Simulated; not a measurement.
A sound run on NiBi (Cmcm), no spin polarisation (DFT, PBE, PAW with the program's default frozen-core files, scalar-relativistic):

```yaml
crystal:
  lattice:
    - [1.69365, -4.70395, 0.0]
    - [1.69365, 4.70395, 0.0]
    - [0.0, 0.0, 3.7587]
  atoms:
    - { symbol: Ni, position: [0.5788, 0.4212, 0.25] }
    - { symbol: Ni, position: [0.4212, 0.5788, 0.75] }
    - { symbol: Bi, position: [0.8586, 0.1414, 0.25] }
    - { symbol: Bi, position: [0.1414, 0.8586, 0.75] }
kpoints:
  mp_grid: { grid: [11, 11, 9] }
scf:
  occupations: { method: fermi_dirac, width: 0.05 }
  lower_state_search: "off"
hamiltonian:
  xc: pbe
  pseudopotentials: { kind: paw }
output:
  forces: true
  stress: true
  eigenvalues: true
```

It converged in 6 iterations. The run has no spin polarisation. Pressure 42.54 GPa.

The input is then changed, output keys apart:

```diff
+  mixing: { preconditioner: resta }
+accuracy: high
```

**Question.** How does the run end?

**Answer.** The run converged. Free energy -36470.5574 eV against -36470.5574 eV, cell moment 0.00 μB, pressure 42.54 GPa. The change did no harm here: the energy is that of the sound run to 1 meV per atom.
```
Engine: dft
Pseudopotentials: kind: paw
Pseudopotential: Ni, paw, valence charge 18, recommended cutoff 420 eV (normal), Ni.paw
Pseudopotential: Bi, paw, valence charge 15, recommended cutoff 420 eV (normal), Bi.paw
Functional definition: PBE
  parameter kappa = 0.804
  parameter beta = 0.06672455060314922
  exchange = pbe_x(kappa = kappa, mu = beta*pi^2/3)
  correlation = pbe_c(beta = beta)
Crystal: 4 atoms, lattice volume = 59.890 Å³
Basis set: ecut = 420 eV, 1183 PW (Γ), exchange–correlation on 80×80×60 points (8 copies of the dense FFT grid, shifted against one another)
Bands: 40, of which v1, the nominal top of the filled ones, is band 33 counted from 1 (32 counted from 0)
Symmetry: 8 space group operations
Space group: Cmcm (ITA 63), of the structure as read, at distance tolerance 3.9e-5 Å
k-points: 180 of 1089
Non-local potential: Ni, projectors of the file, l = 0: 3, l = 1: 2, l = 2: 3, l = 3: 1
Non-local potential: Bi, projectors of the file, l = 0: 2, l = 1: 2, l = 2: 2, l = 3: 2
PAW form: soft (Blöchl's): semilocal exchange-correlation on the pseudo side does not see the compensation charge
[...]
  Σ components = -36470.557355   (vs F -36470.557355, Δ=0.00e0)
--- Forces (eV/Å), atoms counted from 1 ---
  atom   1  Ni     0.00000000    -0.33140846    -0.00000000
  atom   2  Ni    -0.00000000     0.33140846     0.00000000
  atom   3  Bi    -0.00000000     0.35740862    -0.00000000
  atom   4  Bi     0.00000000    -0.35740862     0.00000000
  max |Σ_I F_I| component: 0.00e0 eV/Å
--- Stress (GPa, compression-positive) ---
       43.546531      -0.000000      -0.000000
       -0.000000      41.263698       0.000000
       -0.000000       0.000000      42.797919
  P = ⅓ Tr σ = 42.5360 GPa (425.360 kbar)
--- Band table (eV; the first three rows and the last of 180) ---
  k-point 0: bands = ["-82.8363", "-82.8168", "-43.3263", "-43.3122", "-43.2656", "-43.2528", "-43.2471", "-43.2200", "-2.9540", "-2.9331", "-2.8967", "-2.8671", "-2.7923", "-2.7832", "-2.6985", "-2.6972", "-2.6894", "-2.5395", "4.7646", "9.9681", "13.7454", "16.9635", "17.2885", "17.3647", "17.5907", "17.6058", "17.9057", "17.9065", "18.6328", "18.6925", "18.8755", "19.4706", "21.1633", "21.9955" …
  k-point 1: bands = ["-82.8357", "-82.8174", "-43.3271", "-43.3135", "-43.2651", "-43.2506", "-43.2477", "-43.2202", "-2.9629", "-2.9149", "-2.8789", "-2.8689", "-2.8038", "-2.7994", "-2.6881", "-2.6862", "-2.6831", "-2.5531", "4.9016", "9.8908", "13.8907", "16.1764", "17.2756", "17.3000", "17.3385", "17.8338", "17.8668", "18.1810", "18.5251", "18.7217", "18.7968", "19.4046", "21.7139", "22.3148" …
  k-point 2: bands = ["-82.8340", "-82.8190", "-43.3288", "-43.3171", "-43.2635", "-43.2493", "-43.2451", "-43.2209", "-2.9694", "-2.8764", "-2.8701", "-2.8413", "-2.8274", "-2.8265", "-2.6872", "-2.6643", "-2.6570", "-2.5898", "5.3090", "9.5687", "14.3109", "15.1875", "17.0652", "17.2227", "17.3209", "17.6075", "17.9722", "18.1104", "18.5057", "18.6816", "18.7103", "19.2299", "21.7684", "21.9264" …
  k-point 179: bands = ["-82.8282", "-82.8248", "-43.3291", "-43.3262", "-43.2581", "-43.2548", "-43.2315", "-43.2262", "-2.9142", "-2.8891", "-2.8220", "-2.8141", "-2.8091", "-2.7990", "-2.6883", "-2.6807", "-2.6789", "-2.6730", "7.8149", "8.1114", "12.1757", "12.4953", "17.2115", "17.2598", "17.4600", "17.5011", "17.6136", "17.9403", "18.6007", "18.7187", "19.1423", "19.3541", "23.2698", "24.319 …
```

Run times: of two timed runs behind this (inputs of 4 atoms), the shorter needed 13 s of wall time and the longer 17 s, on 2 threads of Intel Xeon Platinum 8175M (Skylake/Cascade Lake). Launch command: `dft run input.yaml --threads 2 --pin off --max-ram 6144MiB --backend cpu --events-out ev --progress --plain --runs-dir out`. The hosts were shared, and the program was a development build.
